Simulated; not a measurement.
Crystal: CuO.

```
Cu O
1.0
     4.16094    0.00000    0.00000
     0.00000    4.16094    0.00000
     0.00000    0.00000    3.88764
Cu O
3 3
Direct
  0.97755 0.98817 0.96033
  0.03967 0.52611 0.51817
  0.48116 0.99342 0.50592
  0.01104 0.50282 0.97548
  0.46136 0.98875 0.98674
  0.02922 0.00073 0.55336
```

The cell comes from a database or a generator and needn't be the stable form of this composition.

The cell isn't the ideal one: all atoms moved at random, sigma 0.1 Å a component.

Below is the output of the program for this cell. Logs are shortened: lines on timing, memory, paths and dates and some standing lists are left out, and cuts for length are marked.

```text
Warning: RAYON_NUM_THREADS=2 ignored (pool sized by the plan → 2); use --threads N
Engine: dft, aarch64-unknown-linux-gnu
Pseudopotentials: kind: nc
Pseudopotential: Cu, nc, valence charge 19, recommended cutoff 1251.723767 eV (normal), Cu.nc.paw
Pseudopotential: O, nc, valence charge 6, recommended cutoff 1240 eV (normal), O.nc.paw
Functional definition: PBE
  parameter kappa = 0.804
  parameter beta = 0.06672455060314922
  exchange = pbe_x(kappa = kappa, mu = beta*pi^2/3)
  correlation = pbe_c(beta = beta)
Crystal: 6 atoms, lattice volume = 67.308 Å³
Basis set: ecut = 1251.723767 eV, 6751 PW (Γ), exchange–correlation on 100×100×90 points (8 copies of the dense FFT grid, shifted against one another)
Bands: 45, of which v1, the nominal top of the filled ones, is band 38 counted from 1 (37 counted from 0)
Symmetry: 1 space group operations
Space group: P1 (ITA 1), of the structure as read, at distance tolerance 4.1e-5 Å
k-points: 172 of 343 (time reversal used)
Non-local potential: Cu, projectors of the file, l = 0: 2, l = 1: 2, l = 2: 2, l = 3: 1
Non-local potential: O, projectors of the file, l = 0: 2, l = 1: 2, l = 2: 1
Initial density: superposition of atomic densities (chi_scale 0.1, normalization cell, long waves kept (reshape's long-wave potential 0.03 eV rms))
Initial wavefunctions: pseudopotential atomic-orbital guess
Functional: x = pbe(κ = 0.804, μ = 0.2195149727645171), c = pbe(β = 0.06672455060314922)
[... 11 lines left out ...]
SCF converged after 9 iterations
Free energy (F): -16875.991843 eV
Harris-Foulkes:  -16875.991843 eV  (|F-HF|=5.13e-9)
Internal energy: -16875.959604 eV  (E = F + TS)
E sigma→0 (E₀):  -16875.975723 eV
Entropy (-TS):   -0.032239 eV (-5.373 meV/atom)
Fermi energy:    10.423854 eV
--- Per-component energies (eV) ---
  E_band       = -1403.562787
  E_kinetic    = 8082.032934
  E_local      = -16932.363263  (includes V_loc(G=0)·N_el)
  E_nonlocal   = -2990.517274
  E_hartree    = 6397.616766
  E_xc         = -2286.953897
  E_vxc        = -2357.947588  (∫ρ·V_xc dr)
  E_ewald      = -9145.774871
  E_smearing   = -0.032239  (= −TS)
  E_closure    = 0.000000  (closes the sum)
  Σ components = -16875.991843   (vs F -16875.991843, Δ=0.00e0)
--- Forces (eV/Å), atoms counted from 1 ---
  atom   1  Cu    -1.45245364     0.39305732     9.88734979
  atom   2  Cu    -0.06440471    -1.08614267    -2.69403534
  atom   3  Cu     1.52648912     0.14504925    -1.40114506
  atom   4  O     -0.35700618    -0.46009358     2.48458146
  atom   5  O      1.15198016     0.11500349     1.34033287
  atom   6  O     -0.80461009     0.89312757    -9.61707311
  max |Σ_I F_I| component: 1.06e-5 eV/Å
--- Stress (GPa, compression-positive) ---
        9.711553       0.285057      -4.705905
        0.285057       7.307964      -1.110000
       -4.705905      -1.110000      32.353926
  P = ⅓ Tr σ = 16.4578 GPa (164.578 kbar)
--- Band table (eV; the first three rows and the last of 172) ---
  k-point 0: bands = ["-102.5489", "-101.8116", "-101.8061", "-60.2238", "-59.8310", "-59.8160", "-59.3567", "-59.3199", "-59.2783", "-59.2586", "-58.9996", "-58.9941", "-10.1293", "-7.5610", "-7.0586", "3.6559", "3.7690", "3.7724", "6.3414", "6.5426", "6.6837", "6.9090", "7.2419", "7.4460", "7.5103", "7.7340", "7.8332", "8.0341", "8.1504", "8.2500", "8.3784", "8.4809", "8.6895", "8.7736", "8.9678", "9.0325", "9.1682", "9.3270", "9.4213", "11.5791", "16.3145", "17.7337", "19.0169", "19.1993", "21.2741"]
  k-point 1: bands = ["-102.5489", "-101.8116", "-101.8061", "-60.2238", "-59.8309", "-59.8160", "-59.3567", "-59.3199", "-59.2783", "-59.2587", "-58.9996", "-58.9941", "-10.0779", "-7.5575", "-7.0199", "3.4038", "3.7727", "3.8262", "5.8251", "6.1721", "6.3782", "6.5231", "7.2834", "7.4384", "7.6778", "7.7554", "7.8779", "7.9725", "8.0850", "8.1541", "8.4161", "8.6303", "8.7644", "8.8862", "9.1042", "9.2869", "9.3962", "9.4959", "9.6550", "12.2350", "16.5398", "18.0877", "18.7947", "18.9933", "20.6495"]
  k-point 2: bands = ["-102.5489", "-101.8116", "-101.8061", "-60.2239", "-59.8309", "-59.8160", "-59.3568", "-59.3200", "-59.2784", "-59.2587", "-58.9996", "-58.9941", "-9.9565", "-7.5554", "-6.9305", "3.0091", "3.7886", "3.8533", "4.9301", "5.3960", "5.9402", "6.0399", "7.3254", "7.4229", "7.5403", "7.6204", "7.8996", "7.9416", "8.1622", "8.3531", "8.5180", "8.8280", "8.9061", "9.1102", "9.2700", "9.5271", "9.8458", "9.8679", "10.1424", "13.6286", "16.9248", "18.2455", "18.3386", "19.2956", "19.9253"]
  k-point 171: bands = ["-102.5489", "-101.8116", "-101.8062", "-60.2238", "-59.8309", "-59.8160", "-59.3567", "-59.3199", "-59.2791", "-59.2579", "-59.0015", "-58.9925", "-9.9069", "-7.3907", "-7.1988", "3.0143", "3.5057", "3.7024", "5.0152", "5.7871", "5.9247", "6.2604", "6.5270", "7.4532", "7.5787", "7.7885", "7.9616", "8.1477", "8.2528", "8.3001", "8.4274", "8.6397", "8.9164", "9.2536", "9.3377", "9.5605", "9.9168", "10.1881", "10.4506", "13.9052", "15.0477", "17.6539", "18.6828", "20.8463", "21.6593"]
```

Task: What input gives this log?

Result: Single point with PBE, no spin polarisation. The files as run (others can give the same):

input.yaml
```yaml
crystal:
  lattice:
    - [4.160937, 0.0, 0.0]
    - [0.0, 4.160937, 0.0]
    - [0.0, 0.0, 3.887643]
  atoms:
    - { symbol: Cu, position: [0.97755288, 0.9881666, 0.96033058] }
    - { symbol: Cu, position: [0.03966959, 0.52611003, 0.51816729] }
    - { symbol: Cu, position: [0.48115974, 0.99341849, 0.50592346] }
    - { symbol: O, position: [0.0110367, 0.50281741, 0.97548] }
    - { symbol: O, position: [0.46135738, 0.9887535, 0.98674171] }
    - { symbol: O, position: [0.02922369, 0.00073396, 0.55335695] }
hamiltonian:
  xc: pbe
  pseudopotentials: { kind: nc }
kpoints:
  mp_grid: { grid: [7, 7, 7] }
scf:
  occupations: { method: fermi_dirac, width: 0.05 }
output:
  forces: true
  stress: true
  eigenvalues: true
```

Potentials or basis: NC.
The run is started by
```sh
$ dft run input.yaml --threads 2 --pin off --max-ram 5632MiB --backend cpu --events-out ev --progress --plain --runs-dir out
```

Caveat: an odd number of electrons without spin polarisation forces a metal; a magnetic or distorted state may lie lower; the run has no spin polarisation; semilocal functionals often make such compounds metallic where correlation or magnetic order opens a gap, which also shifts bond lengths.

The PBE single point behind this (6 atoms in its input) took 2.1 min (wall time) on 2 threads of Arm Neoverse V1, with a peak memory of 1.4 GiB. The host was shared, so the time is rough. The program was a development build.
